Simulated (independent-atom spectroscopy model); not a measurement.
Data sheet for Li₅SiP₃ from an independent-atom model

Density 1.691 g/cm³ (from a DFT-relaxed cell); formula mass 156 g/mol; mass fractions Li 22.3 %, Si 18.0 %, P 59.7 %.

**Photoelectron survey.** Simulated without chemical shifts from Dirac-Slater cross sections, dipole angular factors and TPP-2M paths; analyser transmission is flat. The TPP-2M gap parameter is set to 0, which shortens the paths if the solid is an insulator. The tabulated P 2p energy lies about 5 eV above that of elemental phosphorus, near the values of phosphates. Listed are full shells bound by more than 14 eV, with kinetic energy above 150 eV and area above 1 % of the strongest (a doublet is listed only if both partners pass the cuts on binding and kinetic energy, and then whole if its stronger partner passes 1 %); Auger lines and the 2s levels of N, O and F are left out, and shallow levels are bands in real solids.

Conditions: photon energy 1486.7 eV, 90° between source and analyser.

```tsv
binding energy (eV)	assignment	relative intensity
16.2	P 3s	10.2
54.7	Li 1s	8.6
99.2	Si 2p3/2	13.3
99.8	Si 2p1/2	6.8
135.3	P 2p3/2	58.3
136.2	P 2p1/2	29.8
149.7	Si 2s	27.5
189.3	P 2s	100.0
```

**Photon attenuation.** Mixture-rule values, computed from tabulated elemental coefficients (Elam et al. 2002): photoabsorption, coherent and incoherent scattering.

```
hν (keV)  μ/ρ (cm²/g)  half-value layer (mm)  photo (%)  coherent (%)  incoherent (%)
    4.28        329.2                 0.0125       99.6           0.3             0.0
      10        30.27                  0.135       97.9           1.7             0.4
      30        1.310                   3.13       80.8           8.0            11.2
      40       0.6441                   6.36       66.6          10.3            23.1
     131       0.1469                   27.9        6.6           5.3            88.1
     133       0.1458                   28.1        6.4           5.2            88.4
   140.5       0.1418                   28.9        5.5           4.8            89.7
     200       0.1212                   33.8        2.1           2.8            95.1
     300       0.1030                   39.8        0.7           1.5            97.8
   661.7      0.07364                   55.7        0.1           0.4            99.4
```
